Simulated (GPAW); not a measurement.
BN: relaxation of cell and atoms with PBEsol

Crystal: BN.

```
CELL_PARAMETERS angstrom
2.55394 0.00000 0.00000
-1.27697 2.21178 0.00000
0.00000 0.00000 4.22685
ATOMIC_POSITIONS crystal
N 0.33333 0.66667 0.12528
N 0.66667 0.33333 0.62528
B 0.33333 0.66667 0.49972
B 0.66667 0.33333 0.99972
```

Measurements of this composition are mostly on another form, of space group No. 194.

| Quantity | Value |
| --- | --- |
| Program | GPAW 26.7.0 |
| Task | relaxation of cell and atoms |
| Functional | PBEsol |
| Potentials or basis | PAW data sets generated in the run's folder for this functional |
| Cutoff | 800 eV |
| Basis | pw |
| k mesh | 9 × 9 × 5 |
| Occupations | fermi-dirac, width 0.05 eV |
| Spin | no spin polarisation |
| Target pressure | 2 GPa |
| Maxiter | 150 |
| Optimizer | BFGS |
| Fmax | 0.02 eV/Å |
| Max steps | 60 |
| Target pressure | 2 GPa |
| Convergence | density=1e-05 forces=0.0001 |

```json
{
 "Relaxed volume": "5.83 Å³/atom",
 "Relaxed cell": "a = 2.534 Å, b = 2.534 Å, c = 4.192 Å, α = 90.00°, β = 90.00°, γ = 120.00°",
 "Space group after relaxing (to 0.05 Å)": "P6_3mc (No. 186)",
 "Energy change on relaxing (the enthalpy is what falls)": "-1.1 meV/atom",
 "Ionic steps": "4",
 "Pressure after relaxing": "2.0 GPa",
 "Largest force after relaxing": "0.007 eV/Å",
 "Band gap on the k mesh": "4.94 eV, indirect (least direct gap 8.26 eV)"
}
```

Forces in eV/Å, atoms in the order of the input:
```
N    0.000  0.000  0.007
N    0.000  0.000  0.007
B    0.000  0.000 -0.006
B    0.000  0.000 -0.006
```

Step by step:
| step | energy change (eV) | largest force (eV/Å) | pressure (GPa) | volume (Å³) |
| --- | --- | --- | --- | --- |
| 1 | 0.0000 | 0.0120 | -7.12 | 23.88 |
| 2 | -0.0028 | 0.0014 | -5.78 | 23.79 |
| 3 | -0.0044 | 0.0207 | 2.14 | 23.30 |
| 4 | -0.0046 | 0.0066 | 2.00 | 23.31 |

Final structure:
```
N B
1.0
     2.53407    0.00000    0.00000
    -1.26704    2.19457    0.00000
     0.00000    0.00000    4.19188
N B
2 2
Direct
  0.33333 0.66667 0.12528
  0.66667 0.33333 0.62528
  0.33333 0.66667 0.49973
  0.66667 0.33333 0.99973
```

Levels at points of the mesh, in eV from the valence-band top:
```
           k point  band 5  band 6  band 7  band 8  band 9  band 10  band 11  band 12
(0.00, 0.00, 0.00)   -2.17   -0.29    0.00    0.00    8.37     8.37     8.62     9.65
```

Wall time 3.3 min on 1 thread of Intel(R) Xeon(R) Processor @ 2.50GHz (Skylake/Cascade Lake), with other jobs on the host, peak memory 0.23 GiB.

Caveat: the real-space grid changes only in steps as the cell moves; an odd mesh through Γ misses points on the zone boundary, where band edges often lie.
